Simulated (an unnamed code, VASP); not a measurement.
One calculation of LiBr, two programs

```
CELL_PARAMETERS angstrom
3.89577 0.00000 0.00000
-1.94788 3.37383 0.00000
0.00000 0.00000 7.55835
ATOMIC_POSITIONS crystal
Li 0.66667 0.33333 0.87688
Li 0.33333 0.66667 0.37688
Br 0.66667 0.33333 0.49812
Br 0.33333 0.66667 0.99812
```

Alike in both runs: task single point; functional PBEsol; k mesh 9 × 9 × 4; occupations gaussian, width 0.05 eV; no spin polarisation.

|  | VASP | unnamed code |
| --- | --- | --- |
| version | VASP 6.6.1 | unnamed code |
| potentials or method | VASP PAW PBE potentials, release 64 (Li_sv, Br) | scalar-relativistic, plane waves, PAW |
| plane-wave cutoff (eV) | 520 | 420 |
| valence electrons in the cell | 20 | 20 |

VASP gave:

```
gap on the k mesh at the Fermi level (eV) : 4.44
least direct gap on the mesh (eV)         : 4.44
rms of the force components (eV/Å)        : 0.151
```

Problem. What did the unnamed code give for the same quantities?

Solution. gap on the k mesh at the Fermi level (eV): 4.44; least direct gap on the mesh (eV): 4.44; rms of the force components (eV/Å): 0.146.

Atom by atom the forces differ by 0.005 eV/Å (rms over components).

Caveats: the PAW data sets were made with another functional, which shifts forces and pressure a little (VASP); an odd mesh through Γ misses points on the zone boundary, where band edges often lie.
